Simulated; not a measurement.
## Two-dimensional strain map in ZrRu

All numbers below come from DFT LDA, scalar-relativistic, plane waves, PAW. Cutoff 420 eV, Γ-centred 14×14×14 k-points, Gaussian smearing of 0.15 eV. No spin polarisation. Energies are free energies at this smearing, counted from the undisturbed cell; pressure is positive in compression.

Reference structure (as given, not relaxed at this level; it stands at -7.5 GPa, and it needn't be the usual structure):

```xyz
2
Lattice="3.2500 0.0000 0.0000 0.0000 3.2500 0.0000 0.0000 0.0000 3.2500" Properties=species:S:1:pos:R:3 pbc="T T T"
Zr    1.6250    1.6250    1.6250
Ru    0.0000    0.0000    0.0000
```

The cell is strained by p along both x and y and by q along z, fractional coordinates fixed. Points are written (p, q).

Energy above the undisturbed cell in meV/atom (a dash: not computed):

```csv
p \ q,-0.050,0.000,0.050
-0.050,?,51.7,55.9
0.000,8.8,0.0,79.1
0.050,?,184.4,–
```

Task: Fill in the withheld energies.

Result: (-0.050, -0.050): 140.1; (0.050, -0.050): 138.7.

Timing: 8 of the runs behind this (LDA single point; inputs of 2 atoms) took 2 to 5.1 s of wall time each (median 4.5 s), on one thread (processor not recorded). The program was a development build.
